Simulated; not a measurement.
**InGaP2: the effect of functional**

InGaP2:

```
In Ga P
1.0
     2.06713    1.19346    6.76446
    -2.06713    1.19346    6.76446
     0.00000   -2.38692    6.76446
In Ga P
1 1 2
Direct
  0.49975 0.49975 0.49975
  0.99978 0.99978 0.99978
  0.37004 0.37004 0.37004
  0.88043 0.88043 0.88043
```

The cell comes from a database or a generator and needn't be the stable form of this composition.

The cell isn't the ideal one: volume scaled by 1.06.

Alike in all runs:

- Program: an electronic-structure code
- Task: single point
- Potentials or basis: all-electron LAPW, scalar-relativistic
- Basis error allowed: 0.002 eV/atom
- k mesh: 8 × 8 × 8
- Occupations: fermi-dirac, width 0.05 eV
- Spin: no spin polarisation

| functional | cutoff | gap on the mesh (eV) | pressure (GPa) | largest force (eV/Å) |
| --- | --- | --- | --- | --- |
| LDA | 237 eV (chosen from the basis error) | none | -7.3 | 0.11 |
| PBEsol | 236 eV (chosen from the basis error) | ? | ? | ? |
| r2SCAN | 236 eV (chosen from the basis error) | 0.61 | -5.4 | 0.12 |

Question: What does the run with functional PBEsol give?

Answer: gap on the mesh 0.18 eV; pressure -5.7 GPa; largest force 0.09 eV/Å.

Caveats: spin-orbit coupling is left out, which moves the levels of the heavy elements (some runs).

A k mesh can miss the band edges.

A gap of «none» marks a metal or a gap under the smearing width.

Wall times with 4 atoms in the input: r2SCAN single point, 56 s; PBEsol single point, 57 s; LDA single point, 58 s. They ran on 2 threads of Intel Xeon at 2.7 GHz. Launch command: `dft run input.yaml --threads 2 --pin off --max-ram 6144MiB --backend cpu --events-out ev --progress --plain --runs-dir out`. The times give a sense of scale, and aren't a controlled comparison. The hosts were shared with other jobs. The program was a development build.
